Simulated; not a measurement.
# CO on several surfaces: where does it stick?

Plane-wave DFT, PBE+D3(BJ), scalar-relativistic PAW potentials, cutoff 420 eV, no spin-orbit coupling; no spin polarisation. One CO on the relaxed slab of each surface, relaxed from 2 starts; the lowest end is kept. E_ads counts from the clean slab and the free molecule, negative is bound, no zero-point or thermal terms.

```csv
surface,area per molecule (Å²),slab thickness (Å)
"GaN (P6_3mc)(100), top plane GaN closed with H",33,6.5
"Cu (Fm-3m)(100), top plane Cu",25,5.3
"Rh (Fm-3m)(100), top plane Rh",29,5.7
"Ru (P6_3/mmc)(001), top plane Ru",25,6.4
```

Problem. Order the surfaces by binding, and say what becomes of the molecule.

Solution.
```csv
surface,E_ads (eV),ends as,lowest atom over the slab (Å)
"Rh (Fm-3m)(100), top plane Rh",-2.34,one piece,1.52
"Ru (P6_3/mmc)(001), top plane Ru",-2.15,one piece,1.89
"Cu (Fm-3m)(100), top plane Cu",-1.12,one piece,1.84
"GaN (P6_3mc)(100), top plane GaN closed with H",-0.20,one piece,1.46
```

Problem. What does that mean for selective growth or etching at 500 K?

Solution. Where it stays in one piece the residence time is τ = 10⁻¹³ s × exp(−E_ads/k_BT): Rh (Fm-3m)(100), top plane Rh 10^11 s, Ru (P6_3/mmc)(001), top plane Ru 10^9 s, Cu (Fm-3m)(100), top plane Cu 10^-2 s, GaN (P6_3mc)(100), top plane GaN closed with H 10^-11 s. Times of over a second mean that it doesn't desorb within a process step: it stays, reacts or is displaced. The spread of 2.14 eV between the strongest and the weakest surface is 50 k_BT, which favours Rh (Fm-3m)(100), top plane Rh. Selectivity in a process also hangs on barriers, coverage, defects and the groups that really cover the surface; few starts were tried, so lower ends can exist.

Slabs are thin, meshes coarse (errors of a tenth or two of an eV), and their faces ideal or simply closed, not reconstructed as in a reactor.

Cost: about 260 core-minutes for the runs cited, on Arm Neoverse V1, Intel Xeon Processor @ 2.50GHz (Skylake/Cascade Lake), Intel Xeon Platinum 8488C (Sapphire Rapids) and other processors (shared hosts).